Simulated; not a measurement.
ZnCo: the effect of starting spin order

Crystal: ZnCo.

```
Zn Co
1.0
     2.60722    0.00000    0.00000
    -1.30361    2.25792    0.00000
     0.00000    0.00000    4.17168
Zn Co
1 1
Direct
  0.66667 0.33333 0.00000
  0.00000 0.00000 0.50000
```

The cell comes from a database or a generator and needn't be the stable form of this composition.

Alike in all runs:

| Quantity | Value |
| --- | --- |
| Program | unnamed code |
| Task | single point |
| Functional | PBE |
| Potentials or basis | built-in PAW |
| Cutoff | 420 eV (not typed: the program's choice for these potentials) |
| k mesh | 12 × 12 × 7 |
| Occupations | fermi-dirac, width 0.05 eV |

```csv
starting spin order,spin,starting moments,energy over the lowest run (meV/atom),pressure (GPa),final net moment (μB),final largest site moment (μB)
spin off,no spin polarisation,-,?,?,?,?
fm,"collinear spin, ferromagnetic start","[0.0, 2.0] μB",0.0,0.2,1.43,1.52
random,"collinear spin, random start","[0.0, 2.09] μB",0.0,0.2,1.43,1.52
```

What does the run with starting spin order spin off give?

Energy over the lowest run 55.6 meV/atom; pressure -4.6 GPa; final net moment 0.00 μB; final largest site moment 0.00 μB.

Run times: 3 timed runs behind this (PBE single point; inputs of 2 atoms) took 1.6 to 5.3 s of wall time each, on 2 threads of Arm Neoverse V2. Launch command: `dft run input.yaml --threads 2 --pin off --max-ram 5632MiB --backend cpu --events-out ev --progress --plain --runs-dir out`. The hosts were shared, so the times are rough. The program was a development build.
